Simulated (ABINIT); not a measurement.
Crystal: BiTeBr.

```xyz
3
Lattice="4.3096 0.0000 0.0000 -2.1548 3.7322 0.0000 0.0000 0.0000 6.8078" Properties=species:S:1:pos:R:3 pbc="T T T"
Bi    0.0000    0.0000    0.0419
Te    0.0000    2.4882    1.7764
Br    2.1548    1.2441    4.9896
```

The cell is a database's computed one.

```yaml
Program: ABINIT 10.8.3 (patched build)
Task: relaxation of cell and atoms
Functional: PBEsol
Potentials_or_basis: PseudoDojo NC SR PBEsol v0.4.1 standard
Cutoff: 1088 eV
k_mesh: 6 × 6 × 3
Occupations: fermi-dirac, width 0.05 eV
Spin: no spin polarisation
```

At the start: pressure -1.0 GPa; volume 36.50 Å³/atom.

Task: How do energy, volume and symmetry change on relaxing?

Result: Over 17 steps the energy falls by 5.2 meV/atom and the volume is 34.42 Å³/atom (-5.7 %); space group P3m1 (No. 156, to 0.05 Å).

The path:
| step | energy change (eV) | largest force (eV/Å) | pressure (GPa) | volume (Å³) |
| --- | --- | --- | --- | --- |
| 1 | 0.0000 | 0.1038 | -0.99 | 109.50 |
| 2 | -0.0021 | 0.0848 | -0.86 | 109.17 |
| 3 | -0.0083 | 0.1987 | -0.04 | 106.07 |
| 4 | -0.0104 | 0.1420 | 0.25 | 105.48 |
| 5 | -0.0113 | 0.0567 | 0.03 | 105.80 |
| 6 | -0.0118 | 0.0309 | -0.04 | 105.62 |
| 7 | -0.0126 | 0.0257 | -0.07 | 104.87 |
| 8 | -0.0131 | 0.0223 | -0.05 | 104.41 |
| 9 | -0.0146 | 0.0365 | 0.06 | 102.98 |
| 10 | 0.0102 | 0.4256 | -0.82 | 104.04 |
| 11 | -0.0151 | 0.0305 | 0.10 | 102.81 |
| 12 | -0.0153 | 0.0310 | 0.10 | 102.92 |
| 13 | -0.0153 | 0.0704 | -0.04 | 103.21 |
| 14 | -0.0154 | 0.0254 | 0.09 | 103.03 |
| 15 | -0.0155 | 0.0210 | 0.08 | 103.09 |
| 16 | -0.0155 | 0.0068 | 0.00 | 103.29 |
| 17 | -0.0156 | 0.0018 | -0.01 | 103.27 |

Final structure:
```cif
data_structure
_symmetry_space_group_name_H-M 'P 1'
_symmetry_Int_Tables_number 1
_cell_length_a 4.2681
_cell_length_b 4.2681
_cell_length_c 6.5461
_cell_angle_alpha 90.000
_cell_angle_beta 90.000
_cell_angle_gamma 120.000
_cell_volume 103.27
loop_
_atom_site_label
_atom_site_type_symbol
_atom_site_fract_x
_atom_site_fract_y
_atom_site_fract_z
_atom_site_occupancy
Bi1 Bi 0.00000 0.00000 0.00578 1
Te1 Te 0.33333 0.66667 0.27167 1
Br1 Br 0.66667 0.33333 0.72256 1
```

Caveat: this functional lacks dispersion, which binds the layers, so the pressure and a relaxed spacing across them are unreliable.

The PBEsol cell relaxation behind this (3 atoms in its input) took 19 min on 4 MPI ranks of Arm Neoverse V1. The command was `mpirun --bind-to none -np 4 abinit run.abi > log 2>&1`. The host was shared with other jobs.
